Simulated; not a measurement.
Free-standing sheet of VS₂, relaxed with PBE+D3(BJ):

```
CELL_PARAMETERS angstrom
3.14038 0.00000 0.00000
-1.57019 2.71965 0.00000
0.00000 0.00000 31.86702
ATOMIC_POSITIONS crystal
S 0.66667 0.33333 0.45366
V 0.00000 0.00000 0.50000
S 0.33333 0.66667 0.54634
```

Computed with DFT PBE+D3(BJ), scalar-relativistic, plane waves, PAW. Plane waves to 420 eV, a k mesh through Γ of 15×15×1 on the computed 3-atom cell and Gaussian smearing (0.10 eV); no spin polarisation. No periodic images along c.

* Band gap on the sampled k points: none (metal)
* Work function: 5.44 eV

Q: What does PBE+D3(BJ) with spin-orbit coupling give at the same atoms (15×15×1 mesh, 420 eV)?

A: Band gap on the sampled k points none (metal or semimetal); work function 5.44 eV.

Run times: 3 timed runs behind this (inputs of 3 atoms) needed 23 to 74 s of wall time each, on 1 to 2 threads of Arm Neoverse V2 (where recorded). Some hosts were shared with other jobs. The program was a development build.
